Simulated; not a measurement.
The system is SiO2.

```
Si O
1.0
     5.06052    0.00000    0.00000
    -2.53026    4.38254    0.00000
     0.00000    0.00000    5.54135
Si O
3 6
Direct
  0.50000 0.00000 0.00000
  0.50000 0.50000 0.66667
  0.00000 0.50000 0.33333
  0.20861 0.79139 0.16667
  0.20861 0.41721 0.50000
  0.41721 0.20861 0.83333
  0.79139 0.20861 0.16667
  0.79139 0.58279 0.50000
  0.58279 0.79139 0.83333
```

The cell comes from a database or a generator and needn't be the stable form of this composition.

Base run:

| Item | Value |
| --- | --- |
| Program | unnamed code |
| Functional | PBE |
| Potentials or basis | built-in PAW |
| Cutoff | 800 eV |
| Density cutoff | 3200 eV |
| k mesh | 6 × 6 × 5 |
| Occupations | fermi-dirac, width 0.05 eV |
| Spin | no spin polarisation |

Its results: band gap on the k mesh 5.71 eV, indirect (least direct gap 5.91 eV); pressure 5.0 GPa; largest force 0.248 eV/Å.

Task: The run is repeated on the same cell with these changes: functional from PBE to PBEsol; cutoff from 800 eV to 420 eV (not typed: the program's choice for these potentials). What comes out?

Result: Band gap on the k mesh 5.62 eV, indirect (least direct gap 5.82 eV); pressure 2.4 GPa; largest force 0.162 eV/Å.

PBEsol binds more tightly than PBE, so the same cell stands under less pressure.

Caveats: odd divisions of the mesh miss points on the zone boundary, where band edges often lie, so the gap on the mesh can be too wide (some runs); the PAW data sets come from PBE, with cores solved anew for the run's functional, which leaves a small shift of forces and pressure (some runs).

Wall-clock times with 9 atoms in the input: PBE single point, 3.9 s; PBEsol band structure, 15 s. They ran on 4 threads of AMD EPYC 7R43 (Zen 3). Launch command: `dft run input.yaml --threads 4 --pin off --max-ram 11264MiB --backend cpu --events-out ev --progress --plain --runs-dir out`. This isn't a like-for-like benchmark. The hosts were shared, and the program was a development build.
